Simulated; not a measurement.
# SCF settings and convergence: Sr₂NiTeO₆

We look at Sr₂NiTeO₆: the coordinates of a database entry, unrelaxed (space group C2/m), with 10 atoms per cell. Forces or pressure are large there, so the entry is far from the computed equilibrium and may be faulty or of a sample under other conditions. Source: COD entry 1527664, which need not be the ambient phase.

```xyz
10
Lattice="4.8245 -2.8065 0.0000 4.8245 2.8065 0.0000 -3.2274 0.0000 4.5532" Properties=species:S:1:pos:R:3 pbc="T T T"
O     4.8676    0.0000    3.4513
O     1.5540    0.0000    1.1019
Te    0.0000    0.0000    0.0000
Sr    6.4299    0.0000    1.1383
Sr   -0.0083    0.0000    3.4149
O     4.0647   -1.4605    1.1005
O     2.3569   -1.4605    3.4527
O     2.3569    1.4605    3.4527
O     4.0647    1.4605    1.1005
Ni   -1.6137    0.0000    2.2766
```

Atoms are numbered from 1 in the order listed.

All numbers below come from DFT, PBE, PAW, plane waves, scalar-relativistic in a development build ahead of 0.2.0.

```
Plane-wave cutoff : 420 eV
k-point mesh      : 4×4×4 (Γ-centred)
Occupations       : Fermi–Dirac smearing, 0.05 eV
Valence electrons : 90
Spin              : collinear, starting moments Ni10 2.00 μB
```

The starting density is a sum of atomic densities. β is the mixing step of the charge; the magnetisation has a step of its own, which the program sets unless it is named.

A semilocal functional without U tends to delocalise d and f electrons, and can give a metal where the real compound is an insulator. With one magnetic atom in the cell its copies can only be parallel; orders in a larger cell may lie lower. Only one magnetic start was run, with no search, so the state need not be the lowest.

The run was started with:
```sh
dft run input.yaml --threads 2 --pin off --max-ram 5120MiB --backend cpu --events-out ev --progress --plain --runs-dir out
```

Machine: 2 threads of Arm Neoverse V2, on a shared host.

Each row changes the named settings. The search for lower states is off throughout, and rows that name a mixer don't switch to direct minimisation unless they say so. “A, then B” is a new run with the settings A changed by B. Counts include iterations that the program adds to test a close or to solve more bands, and some failed runs stop two short of their limit.

```tsv
settings	iteration limit	outcome	wall time (s)	result against the default run
default SCF settings	default	converged in 19 iterations	22	reference
Broyden, β 0.7, preconditioner Resta	80	converged in 24 iterations	30	the same free energy, Resta's filter was dropped, as the levels read as a metal's, so the mixing went unfiltered
direct minimisation	150	converged in 19 iterations	96	the same free energy
Fermi–Dirac width 0.0005 eV, no switch to direct minimisation	80	converged in 16 iterations	20	free energy shifted by +1.0 meV/atom, zero-width estimate shifted by -0.1 meV/atom, forces change by up to 0.080 eV/Å, pressure 26.0 GPa against 26.1
MSR1 mixing, preconditioner Resta	80	converged in 21 iterations	27	the same free energy, Resta's filter was dropped, as the levels read as a metal's, so the mixing went unfiltered
Broyden, β 0.1, history 2, no preconditioner	80	converged in 62 iterations	68	the same free energy
Anderson, β 0.02, history 2, no preconditioner	80	not converged after 80 iterations	51	slow
Anderson, β 0.02, history 2, no preconditioner, then a switch to direct minimisation allowed after 20 iterations, with a limit of 80	80	converged in 30 iterations	100	the same free energy
Anderson, β 0.02, history 2, no preconditioner, then mixing history raised to 8	80	not converged after 80 iterations	54	stalls
Anderson, β 0.02, history 2, no preconditioner, then iteration limit raised to 200	200	converged in 132 iterations	73	the same free energy
Anderson, β 0.02, history 2, no preconditioner, then β raised to 0.5	80	not converged after 80 iterations	120	cycles
Fermi–Dirac width 0.01 eV, no switch to direct minimisation	80	converged in 19 iterations	20	free energy shifted by +0.9 meV/atom, zero-width estimate unchanged, forces change by up to 0.068 eV/Å, pressure 26.0 GPa against 26.1
Gaussian smearing, width 0.05 eV	80	converged in 18 iterations	20	free energy shifted by +0.9 meV/atom, zero-width estimate unchanged, forces change by up to 0.047 eV/Å, pressure 26.0 GPa against 26.1
Anderson, β 0.8, history 4, no preconditioner	80	converged in 70 iterations	81	the same free energy
1 band beyond the filled ones	80	converged in 19 iterations	18	the same free energy
```

With the default settings (MSR1 mixing, preconditioner Kerker) the run converges, non-magnetic, no gap on the k-mesh. At the default threshold and band count the same state takes 19 iterations at best (“default SCF settings”) and 132 at worst (“Anderson, β 0.02, history 2, no preconditioner, then iteration limit raised to 200”). 3 of 15 runs gave no result.
